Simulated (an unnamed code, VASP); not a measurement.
# Te2Mo: VASP beside the unnamed code

Wanted: the spread between two codes on one cell, functional and k mesh. Of the first pair: The structure shown is the start of the unnamed-code relaxation below; VASP solves that cell, so the two are compared at the walk's first step.

Calculated with the unnamed code; plane waves, with VASP 6.6.1 beside it; PBE.

### Step 1. The starting structure

The cell holds 9 atoms: 6 Te and 3 Mo. Its edges and angles: a = 3.518 Å, b = 3.518 Å, c = 33.579 Å, α = 90.0°, β = 90.0°, γ = 120.0°. It derives from Te2Mo. Vacuum lies along c.

### Step 2. The unnamed code: relaxation, PBE

The unnamed code runs on its default PAW (the set named soft_2) files.

The two programs are compared at the cell with which this relaxation starts, whose forces are those of its first step.

Input file input.yaml:

```yaml
crystal:
  lattice:
    - [3.5182, 0.0, 0.0]
    - [-1.7591, 3.046850576, 0.0]
    - [0.0, 0.0, 33.5787888]
  atoms:
    - { symbol: Te, position: [0.666666667, 0.333333333, 0.761754361] }
    - { symbol: Mo, position: [0.333333333, 0.666666667, 0.708071829] }
    - { symbol: Te, position: [0.666666667, 0.333333333, 0.654389297] }
    - { symbol: Te, position: [0.333333333, 0.666666667, 0.553682532] }
    - { symbol: Mo, position: [0.666666667, 0.333333333, 0.5] }
    - { symbol: Te, position: [0.333333333, 0.666666667, 0.446317468] }
    - { symbol: Te, position: [0.666666667, 0.333333333, 0.345610703] }
    - { symbol: Mo, position: [0.333333333, 0.666666667, 0.291928171] }
    - { symbol: Te, position: [0.666666667, 0.333333333, 0.238245639] }
kpoints:
  mp_grid: { grid: [12, 12, 1] }
scf:
  occupations: { method: fermi_dirac, width: 0.02 }
  n_extra_bands: 8
hamiltonian:
  xc: pbe
  pseudopotentials: { kind: paw }
output:
  forces: true
  write_potential: true
  volumetric_format: []
relax:
  f_tol: 0.01
  max_steps: 40
  cell: { fix: [c, alpha, beta] }
```

The run is started by

```sh
$ dft run input.yaml --threads 4 --pin off --max-ram 8192MiB --backend cpu --events-out ev --progress --plain --runs-dir out
```

Numbers of over 12 decimals in the logs are rounded to 6 here.

Output:

```text
scf.n_extra_bands = 8 over 69 filled bands (N_el = 138.0): the run solves 77 bands
Engine: dft, aarch64-unknown-linux-gnu
Pseudopotentials: kind: paw
Pseudopotential: Te, paw, valence charge 16, recommended cutoff 420 eV (normal), Te.paw
Pseudopotential: Mo, paw, valence charge 14, recommended cutoff 420 eV (normal), Mo.paw
Functional definition: PBE
  parameter kappa = 0.804
  parameter beta = 0.066725
  exchange = pbe_x(kappa = kappa, mu = beta*pi^2/3)
  correlation = pbe_c(beta = beta)
Crystal: 9 atoms, lattice volume = 359.945 Å³
Basis set: ecut = 420 eV, 6971 PW (Γ), exchange–correlation on 48×48×450 points (8 copies of the dense FFT grid, shifted against one another)
Bands: 77, of which v1, the nominal top of the filled ones, is band 69 counted from 1 (68 counted from 0)
Symmetry: 12 space group operations
Space group: P-6m2 (ITA 187), of the structure as read, at distance tolerance 7.1e-5 Å
k-points: 19 of 144 (time reversal used)
Non-local potential: Te, projectors of the file, l = 0: 2, l = 1: 2, l = 2: 2, l = 3: 2
Non-local potential: Mo, projectors of the file, l = 0: 3, l = 1: 2, l = 2: 2, l = 3: 1
PAW form: soft (Blöchl's): semilocal exchange-correlation on the pseudo side does not see the compensation charge
PAW one-centre angular grid: Te, 590 points (default); XC on 64 Gauss nodes
PAW one-centre angular grid: Mo, 590 points (default); XC on 64 Gauss nodes
Initial density: superposition of atomic densities (neutral atoms: chi_scale 0, normalization atom), corrected by the library's trained network
Initial wavefunctions: pseudopotential atomic-orbital guess
Functional: x = pbe(κ = 0.804, μ = 0.219515), c = pbe(β = 0.066725)
SCF iter   1: F=—  HF=-56750.103625 eV  |F-HF|=—  |Δ(HF+E_count)|=         —  Δρ=3.59e-3  dr2=1.05e-1  ethr=1.77e-3  ⟨swp⟩=8.0  Hψ=5880  notcnv=0
preconditioner: auto → Resta (q_TF=auto, 2.325 Å⁻¹)  ε∞=6.2  [insulator: Δε(μ)=0.867 eV  Ē_g=6.308 eV  σ=0.020 eV  W_gap=1.00  n_scr=90 (ndim 8)  ℏωp=14.4 eV  f_vac=0.377  D(μ)=0.00/eV (n_scr^D=0)  ε∞_Penn≈6.2  vacuum switching on, ρ_ref=2.9e-3 e/Å³]
SCF iter   2: F=—  HF=-56750.107184 eV  |F-HF|=—  |Δ(HF+E_count)|=   3.56e-3  Δρ=2.05e-3  dr2=1.43e-2  ethr=7.63e-5  ⟨swp⟩=3.1  Hψ=2389  notcnv=0  defer=32
SCF iter   3: F=—  HF=-56750.110584 eV  |F-HF|=—  |Δ(HF+E_count)|=   3.40e-3  Δρ=1.24e-3  dr2=2.77e-3  ethr=1.04e-5  ⟨swp⟩=2.1  Hψ=1955  notcnv=0  defer=32
SCF iter   4: F=—  HF=-56750.113420 eV  |F-HF|=—  |Δ(HF+E_count)|=   2.84e-3  Δρ=7.48e-4  dr2=4.80e-3  ethr=2.00e-6  ⟨swp⟩=2.3  Hψ=2153  notcnv=0  defer=32
SCF iter   5: F=—  HF=-56750.113325 eV  |F-HF|=—  |Δ(HF+E_count)|=   9.42e-5  Δρ=1.19e-4  dr2=1.01e-4  ethr=2.00e-6  ⟨swp⟩=2.0  Hψ=1774  notcnv=0  defer=32
SCF iter   6: F=—  HF=-56750.113358 eV  |F-HF|=—  |Δ(HF+E_count)|=   3.24e-5  Δρ=4.86e-5  dr2=2.51e-5  ethr=7.31e-8  ⟨swp⟩=2.0  Hψ=1924  notcnv=0  defer=32
SCF iter   7: F=—  HF=-56750.113388 eV  |F-HF|=—  |Δ(HF+E_count)|=   2.99e-5  Δρ=3.17e-5  dr2=1.14e-5  ethr=1.82e-8  ⟨swp⟩=2.0  Hψ=1882  notcnv=0  defer=32
SCF iter   8: F=—  HF=-56750.113386 eV  |F-HF|=—  |Δ(HF+E_count)|=   1.45e-6  Δρ=1.14e-5  dr2=9.61e-7  ethr=8.25e-9  ⟨swp⟩=2.0  Hψ=1770  notcnv=0  defer=32
SCF iter   9: F=—  HF=-56750.113387 eV  |F-HF|=—  |Δ(HF+E_count)|=   2.90e-7  Δρ=3.53e-6  dr2=1.15e-7  ethr=6.97e-10  ⟨swp⟩=2.2  Hψ=1923  notcnv=0  defer=32
SCF iter  10: F=-56750.113387 eV  HF=-56750.113387 eV  |F-HF|=8.31e-9  |Δ(HF+E_count)|=   2.21e-8  Δρ=1.12e-6  dr2=1.36e-8  ethr=7.25e-11  ⟨swp⟩=9.8  Hψ=9690  notcnv=0
SCF 1 converged in 10 iterations: F = -56750.113387 eV  dr2 = 1.36e-8
  greatest PAW one-centre occupation: 0.998 electrons in one spin orbital (limit 2), on the Mo atom at site 4 (counted from 0), in its partial waves of l = 0
relax step   1: F+E_penalty+E_count = -56750.11338655 eV  Δ(F+E_penalty+E_count) = +0.000e0 eV  max|allowed force component| = 2.576e-1 eV/Å  Δτ_max = 0.0000 Å  P = +1.677 GPa  Ω = 359.945 Å³  fix = [c, alpha, beta]  reactions: c +1.815 GPa  (10 SCF iters, dr2 threshold 1.00e-7 eV, accepted)
Crystal: 9 atoms, lattice volume = 383.910 Å³
Basis set: ecut = 420 eV, 7397 PW (Γ), exchange–correlation on 48×48×450 points (8 copies of the dense FFT grid, shifted against one another)
Initial density: handed on by an earlier stage of this run
Initial wavefunctions: those handed on with the density
iter 1 solved again at ethr=4.54e-4 eV; its pass at ethr=3.10e-3 eV (dr2=6.26e-1 eV) is discarded
SCF iter   1: F=—  HF=-56750.179971 eV  |F-HF|=—  |Δ(HF+E_count)|=         —  Δρ=1.13e-2  dr2=6.35e-1  ethr=4.54e-4  ⟨swp⟩=1.7  Hψ=8001  notcnv=0
preconditioner: auto → Resta (q_TF=auto, 2.301 Å⁻¹)  ε∞=6.3  [insulator: Δε(μ)=0.761 eV  Ē_g=6.037 eV  σ=0.020 eV  W_gap=1.00  n_scr=102 (ndim 8)  ℏωp=13.9 eV  f_vac=0.370  D(μ)=0.00/eV (n_scr^D=0)  ε∞_Penn≈6.3  vacuum switching on, ρ_ref=2.6e-3 e/Å³]
[...]
SCF 10 converged in 8 iterations: F = -56750.212826 eV  dr2 = 3.63e-11
relax step  10: F+E_penalty+E_count = -56750.21282562 eV  Δ(F+E_penalty+E_count) = -9.284e-4 eV  max|allowed force component| = 9.931e-4 eV/Å  Δτ_max = 0.0000 Å  P = +0.000 GPa  Ω = 367.751 Å³  fix = [c, alpha, beta]  reactions: c +0.002 GPa  stress off target by 5.90e-4 GPa on what of the cell is left free  SCF on the basis re-selected at this cell (its energy is not comparable with the rows above)  (8 SCF iters)
basis re-selected at this cell: Δ(F+E_penalty+E_count) = -9.284e-4 eV, ΔP = -0.001 GPa vs the last step (what re-selecting the basis moved, of the pressure what is left beyond the Pulay correction that the steps carried, after the strain that the cell walked since its last selection, with what the two solves' SCF thresholds leave and, on support functions, any second-order correction that the steps lacked; it is no m [...]
WARN: The output density's exchange-correlation potential varies sharply where the density is thin. Do not read a vacuum level from v_tot or v_xc, or from such a field of the output density. On a cell that repeats whose density bears no net charge and no dipole along the vacuum's axis use v_es (v_loc + v_h of the components); under efield.dipole_correction with no amplitude use v_es + v_field, which holds any externa [...]
SCF converged after 8 iterations
Free energy (F): -56750.212826 eV
Harris-Foulkes:  -56750.212826 eV  (|F-HF|=5.09e-11)
Internal energy: -56750.212826 eV  (E = F + TS)
E sigma→0 (E₀):  -56750.212826 eV
Fermi energy:    6.172034 eV
--- Per-component energies (eV) ---
  E_band       = -2632.370125
  E_kinetic    = 2408.192041
  E_local      = -112454.754596  (includes V_loc(G=0)·N_el)
  E_nonlocal   = -1429.296009
  E_hartree    = 56435.327177
  E_xc         = -1295.994160
  E_vxc        = -1311.689466  (∫ρ·V_xc dr)
  E_paw        = -37580.719688  (= ΣΔE_a)
  E_vpaw       = -2715.474194  (= ΣTr[D̂ρ^β])
  E_aug_tail   = -0.000972  (compensation charges beyond the density's cutoff)
  E_ewald      = 37167.033381
  E_smearing   = -0.000000  (= −TS)
  E_closure    = 0.000000  (closes the sum)
  Σ components = -56750.212826   (vs F -56750.212826, Δ=0.00e0)
--- Forces (eV/Å), atoms counted from 1 ---
  atom   1  Te    -0.00000000    -0.00000000     0.00052293
  atom   2  Mo     0.00000000     0.00000000     0.00011786
  atom   3  Te    -0.00000000    -0.00000000    -0.00026005
  atom   4  Te     0.00000000     0.00000000    -0.00099307
  atom   5  Mo    -0.00000000    -0.00000000    -0.00000000
  atom   6  Te     0.00000000     0.00000000     0.00099307
  atom   7  Te    -0.00000000    -0.00000000     0.00026005
  atom   8  Mo     0.00000000     0.00000000    -0.00011786
  atom   9  Te    -0.00000000    -0.00000000    -0.00052293
  max |Σ_I F_I| component: 1.39e-17 eV/Å
--- Stress (GPa, compression-positive) ---
       -0.000590      -0.000000      -0.000000
        0.000000      -0.000590      -0.000000
       -0.000000      -0.000000       0.002083
  P = ⅓ Tr σ = 0.0003 GPa (0.003 kbar)
--- Band table (eV; the first three rows and the last of 19) ---
  k-point 0: bands = [... 65 lower, 4.7620, 5.0279, 5.3172, 5.4852, 8.6485, 8.6485, 8.6638, 8.6638, ... 4 higher]
  k-point 1: bands = [... 65 lower, 4.9530, 5.0562, 5.3405, 5.4492, 8.2794, 8.2828, 8.2906, 8.3883, ... 4 higher]
  k-point 2: bands = [... 65 lower, 4.9603, 5.0224, 5.2303, 5.2613, 7.5076, 7.5886, 7.6843, 7.7582, ... 4 higher]
  k-point 18: bands = [... 65 lower, 3.9138, 5.5942, 5.6276, 5.6598, 6.7058, 6.7066, 6.7072, 7.3306, ... 4 higher]
--- Relaxed structure (9 steps of the walk, 8 accepted, 1 SCFs on fresh bases) ---
  F+E_penalty+E_count = -56750.21282562 eV   max|allowed force component| = 9.931e-4 eV/Å   (the final SCF, on the basis selected at the relaxed cell)
  cell:  # Å, volume = 367.7509 Å³
    - [3.556142, 0, 0]
    - [-1.778071, 3.079709, 0]
    - [0, 0, 33.5787888]
  atoms:
    - { symbol: Te, position: [0.666667, 0.333333, 0.781794] }
    - { symbol: Mo, position: [0.333333, 0.666667, 0.727972] }
    - { symbol: Te, position: [0.666667, 0.333333, 0.674115] }
    - { symbol: Te, position: [0.333333, 0.666667, 0.553854] }
    - { symbol: Mo, position: [0.666667, 0.333333, 0.500000] }
    - { symbol: Te, position: [0.333333, 0.666667, 0.446146] }
    - { symbol: Te, position: [0.666667, 0.333333, 0.325885] }
    - { symbol: Mo, position: [0.333333, 0.666667, 0.272028] }
    - { symbol: Te, position: [0.666667, 0.333333, 0.218206] }
```

The job ended after 2.3 min (4 threads of Arm Neoverse V2, shared host; peak memory 1.2 GiB).

The column dr2 measures how far the density is from self-consistency, as an energy; F and HF (Harris–Foulkes) agree once it is small.

### Step 3. VASP: single point, PBE, start cell, pair 1

The same cell, functional, mesh and smearing now go to VASP, with its own data sets.

Lines of VASP's logs that name or quote its potential files are left out.

Input file INCAR:

```
SYSTEM = Te2Mo
PREC = Accurate
ENCUT = 400
EDIFF = 1E-06
NELM = 120
ISMEAR = -1
SIGMA = 0.02
LREAL = .FALSE.
ALGO = Normal
GGA = PE
NBANDS = 48
LASPH = .TRUE.
LORBIT = 11
LWAVE = .FALSE.
LCHARG = .FALSE.
ISIF = 2
GGA_COMPAT = .FALSE.
EFERMI = MIDGAP
KPAR = 2
```

Input file POSCAR:

```
Te2Mo
1.0
    3.5182000000      0.0000000000      0.0000000000
   -1.7591000000      3.0468510000      0.0000000000
    0.0000000000      0.0000000000     33.5787890000
Te Mo
6 3
Direct
    0.6666666666      0.3333333334      0.7617543474
    0.6666666666      0.3333333334      0.6543892783
    0.3333333333      0.6666666667      0.5536825196
    0.3333333333      0.6666666667      0.4463174506
    0.6666666666      0.3333333334      0.3456106919
    0.6666666666      0.3333333334      0.2382456228
    0.3333333333      0.6666666667      0.7080718128
    0.6666666666      0.3333333334      0.4999999851
    0.3333333333      0.6666666667      0.2919281574
```

Input file KPOINTS:

```
Automatic mesh
0
Gamma
12 12 1
0 0 0
```

PAW data sets: Te and Mo_sv (PBE family, release 64).

The run is started by

```sh
$ mpirun -np 2 vasp_std
```

Output:

```text
[banner, memory and clock lines left out]
running    2 mpi-ranks, on    1 nodes
 distrk:  each k-point on    1 cores,    2 groups
 distr:  one band on    1 cores,    1 groups

 POSCAR found type information on POSCAR TeMo
 POSCAR found :  2 types and       9 ions
 LDA part: xc-table for (Slater+PW92), standard interpolation
 POSCAR, INCAR and KPOINTS ok, starting setup
 FFT: planning ... GRIDC
 FFT: planning ... GRID_SOFT
 FFT: planning ... GRID
 WAVECAR not read
 entering main loop
       N       E                     dE             d eps       ncg     rms          rms(c)
DAV:   1     0.487132286297E+03    0.48713E+03   -0.35912E+04  2408   0.112E+03
DAV:   2    -0.193067570466E+02   -0.50644E+03   -0.49109E+03  2216   0.278E+02
DAV:   3    -0.542696594836E+02   -0.34963E+02   -0.33990E+02  2280   0.609E+01
DAV:   4    -0.558811125278E+02   -0.16115E+01   -0.15989E+01  2744   0.121E+01
DAV:   5    -0.559120882682E+02   -0.30976E-01   -0.30895E-01  2456   0.187E+00    0.265E+01
DAV:   6    -0.547459905359E+02    0.11661E+01   -0.10570E+01  2112   0.143E+01    0.109E+01
DAV:   7    -0.547786465757E+02   -0.32656E-01   -0.97557E+00  1968   0.123E+01    0.822E+00
DAV:   8    -0.540091171208E+02    0.76953E+00   -0.22826E+00  2160   0.628E+00    0.390E+00
DAV:   9    -0.540223884428E+02   -0.13271E-01   -0.69352E-01  2320   0.304E+00    0.186E+00
DAV:  10    -0.539944952845E+02    0.27893E-01   -0.10982E-01  2224   0.149E+00    0.537E-01
DAV:  11    -0.539950621631E+02   -0.56688E-03   -0.94914E-03  2496   0.399E-01    0.332E-01
DAV:  12    -0.539946647918E+02    0.39737E-03   -0.26271E-03  2312   0.227E-01    0.190E-01
DAV:  13    -0.539946420917E+02    0.22700E-04   -0.33949E-04  2376   0.770E-02    0.192E-01
DAV:  14    -0.539945873587E+02    0.54733E-04   -0.70950E-05  2256   0.316E-02    0.165E-01
[...]
DAV:  20    -0.539946716359E+02   -0.20270E-04   -0.36125E-06  1792   0.518E-03    0.136E-02
DAV:  21    -0.539946835494E+02   -0.11913E-04   -0.11606E-06  1424   0.263E-03    0.911E-03
DAV:  22    -0.539946934710E+02   -0.99216E-05   -0.88227E-07  1384   0.389E-03    0.433E-03
DAV:  23    -0.539947054875E+02   -0.12016E-04   -0.16799E-06  1528   0.374E-03    0.450E-03
DAV:  24    -0.539947092618E+02   -0.37743E-05   -0.12289E-07  1184   0.123E-03    0.474E-03
DAV:  25    -0.539947118306E+02   -0.25689E-05   -0.35933E-08  1080   0.614E-04    0.379E-03
DAV:  26    -0.539947167456E+02   -0.49150E-05   -0.32144E-07  1240   0.195E-03    0.580E-04
DAV:  27    -0.539947173655E+02   -0.61991E-06   -0.49894E-08  1048   0.668E-04
   1 F= -.53994717E+02 E0= -.53994717E+02  d E =-.217254E-10
```

Parts of OUTCAR (step 3):

```text
ion  position               nearest neighbor table
   1  0.667  0.333  0.762-   7 2.72   7 2.72   7 2.72   2 3.61
   2  0.667  0.333  0.654-   7 2.72   7 2.72   7 2.72   1 3.61
   3  0.333  0.667  0.554-   8 2.72   8 2.72   8 2.72   4 3.61
   4  0.333  0.667  0.446-   8 2.72   8 2.72   8 2.72   3 3.61
   5  0.667  0.333  0.346-   9 2.72   9 2.72   9 2.72   6 3.61
   6  0.667  0.333  0.238-   9 2.72   9 2.72   9 2.72   5 3.61
   7  0.333  0.667  0.708-   2 2.72   2 2.72   1 2.72   1 2.72   2 2.72   1 2.72
   8  0.667  0.333  0.500-   4 2.72   3 2.72   4 2.72   3 2.72   4 2.72   3 2.72
   9  0.333  0.667  0.292-   5 2.72   5 2.72   6 2.72   6 2.72   5 2.72   6 2.72

  LATTYP: Found a hexagonal cell.
 ALAT       =     3.5182000000
 C/A-ratio  =     9.5443093059

 Subroutine GETGRP returns: Found 12 space group operations
 (whereof 12 operations were pure point group operations)

The static configuration has the point symmetry D_3h.

 Found     19 irreducible k-points:

   k-points           NKPTS =     19   k-points in BZ     NKDIM =     19   number of bands    NBANDS=     48

   dimension x,y,z NGX =    24 NGY =   24 NGZ =  224
   dimension x,y,z NGXF=    48 NGYF=   48 NGZF=  448

   ENCUT  =  400.0 eV  29.40 Ry    5.42 a.u.   5.74  5.74 54.76*2*pi/ulx,y,z

   NELECT =      78.0000    total number of electrons

 k-points in reciprocal lattice and weights: Automatic mesh
   0.00000000  0.00000000  0.00000000       0.007
   0.08333333  0.00000000  0.00000000       0.042
   0.16666667  0.00000000  0.00000000       0.042
   0.25000000  0.00000000  0.00000000       0.042
   0.33333333 -0.00000000  0.00000000       0.042
   0.41666667  0.00000000  0.00000000       0.042
   0.50000000  0.00000000  0.00000000       0.021
   0.08333333  0.08333333  0.00000000       0.042
   0.16666667  0.08333333  0.00000000       0.083
[...]
0.33333333  0.25000000  0.00000000       0.083
   0.33333333  0.33333333  0.00000000       0.014

 average (electrostatic) potential at core
       1 -90.9796       2 -90.9965       3 -91.0034       4 -91.0035       5 -90.9966
       6 -90.9798       7 -78.2405       8 -78.2415       9 -78.2407

 E-fermi :   3.7380

 k-point     1 :       0.0000    0.0000    0.0000
  band No.  band energies     occupation
    ...
     35       2.2995      2.00000
     36       2.2995      2.00000
     37       2.4564      2.00000
     38       3.1763      2.00000
     39       3.2954      2.00000
     40       6.2449      0.00000
     41       6.2449      0.00000
     42       6.2937      0.00000
     43       6.2937      0.00000
     44       6.3482      0.00000
    ...

 k-point     2 :       0.0833    0.0000    0.0000
  band No.  band energies     occupation
    ...
     35       2.2760      2.00000
     36       2.4801      2.00000
     37       2.5167      2.00000
     38       3.2129      2.00000
     39       3.2242      2.00000
     40       5.8743      0.00000
     41       5.9058      0.00000
     42       5.9514      0.00000
     43       6.0417      0.00000
     44       6.0938      0.00000
    ...

 k-point     3 :       0.1667    0.0000    0.0000
  band No.  band energies     occupation
    ...
     35       2.2054      2.00000
     36       2.4758      2.00000
     37       2.4958      2.00000
     38       2.9030      2.00000
     39       2.9822      2.00000
     40       5.1471      0.00000
     41       5.2243      0.00000
     42       5.3265      0.00000
     43       5.3950      0.00000
     44       5.4973      0.00000
    ...

  Total        3.3084593      3.3084602      3.8987833      0.0000000     -0.0000000      0.0000000
  in kB       14.7265021     14.7265062     17.3541324      0.0000000     -0.0000000      0.0000000
  external PRESSURE =      15.6023802 kB  Pullay stress =       0.0000000 kB

  energy-cutoff  :      400.00
  volume of cell :      359.95
      direct lattice vectors                 reciprocal lattice vectors
     3.518200000  0.000000000  0.000000000     0.284236257  0.164103857  0.000000000
    -1.759100000  3.046851000  0.000000000     0.000000000  0.328207713  0.000000000
     0.000000000  0.000000000 33.578789000     0.000000000  0.000000000  0.029780705

 POSITION                                       TOTAL-FORCE (eV/Angst)
 -----------------------------------------------------------------------------------
      1.75910      1.01562     25.57879        -0.000000     -0.000000      0.272641
      1.75910      1.01562     21.97360         0.000000      0.000000     -0.197640
     -0.00000      2.03123     18.59199         0.000000     -0.000000      0.192248
     -0.00000      2.03123     14.98680         0.000000     -0.000000     -0.192248
      1.75910      1.01562     11.60519         0.000000      0.000000      0.197640
      1.75910      1.01562      8.00000         0.000000     -0.000000     -0.272641
     -0.00000      2.03123     23.77619         0.000000     -0.000000      0.056847
      1.75910      1.01562     16.78939        -0.000000     -0.000000     -0.000000
     -0.00000      2.03123      9.80259         0.000000     -0.000000     -0.056847
 -----------------------------------------------------------------------------------
    total drift:                                0.000002      0.000007      0.004975

  FREE ENERGIE OF THE ION-ELECTRON SYSTEM (eV)
  ---------------------------------------------------
  free  energy   TOTEN  =       -53.9947173655 eV

  energy  without entropy=      -53.9947173655  energy(sigma->0) =      -53.99471737

 total charge
# of ion       s       p       d       tot
------------------------------------------
    1        1.384   1.984   0.062   3.430
    2        1.386   1.979   0.064   3.430
    3        1.386   1.978   0.065   3.429
    4        1.386   1.978   0.065   3.429
    5        1.386   1.979   0.064   3.430
    6        1.384   1.984   0.062   3.430
    7        2.255   6.149   3.990  12.393
    8        2.255   6.148   3.991  12.395
    9        2.255   6.149   3.990  12.393
--------------------------------------------------
tot         15.077  30.329  12.353  57.759

[... 3 further parts left out ...]
```

This run has no spin polarisation, so a moment on Mo, if there is one, isn't seen.

[end of part 1 of 2]

[Lines on the potential files, build, host, timing and source positions are cut from VASP's logs without a mark.]

[Logs are printed without paths, hosts, clocks, repeated set-up lines and the standing remarks that a program may print on its own settings, such as how far it seeks lower states.]

[Hosts, paths, dates, database ids (printed as entryN), source tags and the programs' standing remarks are cut or masked in the printed files.]

[VASP runs that did not converge can be left out without a line of their own.]
